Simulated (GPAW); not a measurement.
Runs of GPAW 26.7.0 on SiC (Moissanite 3C). The structure is cubic, space group F-43m (No. 216). The conventional cell has a = 4.358 Å, b = 4.358 Å, c = 4.358 Å, α = 90.00°, β = 90.00°, γ = 90.00°. Si (site symmetry -43m) is surrounded by 4 C at 1.89 Å. C (site symmetry -43m) is surrounded by 4 Si at 1.89 Å. 

```tsv
task	level	potentials or basis	cell	k mesh	cutoff (eV)	smearing	maxiter	optimizer	fmax	max steps	convergence	grid spacing	gap on the mesh (eV)	pressure (GPa)	V0 of scaled cells (Å³/atom)	relaxed volume (Å³/atom)	B0 (GPa)
equation of state	RPBE+D3	the program's PAW data sets (release 1.2.1) made for this functional, pw	as given	10 × 10 × 10	800	fermi-dirac 0.05 eV	150	-	-	-	-	-	-	-	10.53	-	(b)
relaxation of cell and atoms	PBEsol+D3	PAW data sets generated in the run's folder for this functional, pw	relaxed	10 × 10 × 10	800	fermi-dirac 0.05 eV	150	BFGS	0.02 eV/Å	60	density=1e-05 forces=0.0001	-	1.23	0.0	-	10.32	-
single point	LDA	the program's PAW data sets (release 1.2.1) made for this functional, pw	as given	8 × 8 × 8	600	fermi-dirac 0.05 eV	120	-	-	-	default	-	1.31	-3.1	-	-	-
relaxation of cell and atoms	PBEsol+D3(BJ)+ATM	PAW data sets generated in the run's folder for this functional, pw	relaxed	10 × 10 × 10	800	fermi-dirac 0.05 eV	150	BFGS	0.02 eV/Å	60	density=1e-05 forces=0.0001	-	1.23	0.0	-	10.24	-
equation of state	revPBE+D4	the program's PAW data sets (release 1.2.1) made for this functional, pw	as given	10 × 10 × 10	800	fermi-dirac 0.05 eV	150	-	-	-	-	-	-	-	(a)	-	222
relaxation of cell and atoms	PBEsol	PAW data sets generated in the run's folder for this functional, pw	relaxed	10 × 10 × 10	800	fermi-dirac 0.05 eV	150	BFGS	0.02 eV/Å	60	density=1e-05 forces=0.0001	-	1.24	0.0	-	10.39	-
relaxation of cell and atoms	PBEsol+D3(BJ)	PAW data sets generated in the run's folder for this functional, pw	relaxed	10 × 10 × 10	800	fermi-dirac 0.05 eV	150	BFGS	0.02 eV/Å	60	density=1e-05 forces=0.0001	-	1.23	0.0	-	(c)	-
```

Alike in all rows: no spin polarisation.

Fill in the values left out.

(a) 10.26; (b) 214; (c) 10.22.

Caveats: the real-space grid changes only in steps as the cell moves (some runs); the cutoff is short for stress and forces, so pressures can be off by a GPa or more (some runs).

A k mesh can miss the band edges.

Run times: 7 timed runs behind this (inputs of 2 atoms) took 5.8 to 58 s of wall time each (median 36 s), on one thread of various AMD EPYC, Arm Neoverse and Intel Xeon processors. Of these: LDA single point, 5.8 s; PBEsol+D3 cell relaxation, 34 s; PBEsol cell relaxation, 34 s; PBEsol+D3(BJ) cell relaxation, 36 s; revPBE+D4 equation of state, 37 s; RPBE+D3 equation of state, 58 s. The times give a sense of scale, and aren't a controlled comparison. The hosts were shared with other jobs, which can slow a run.
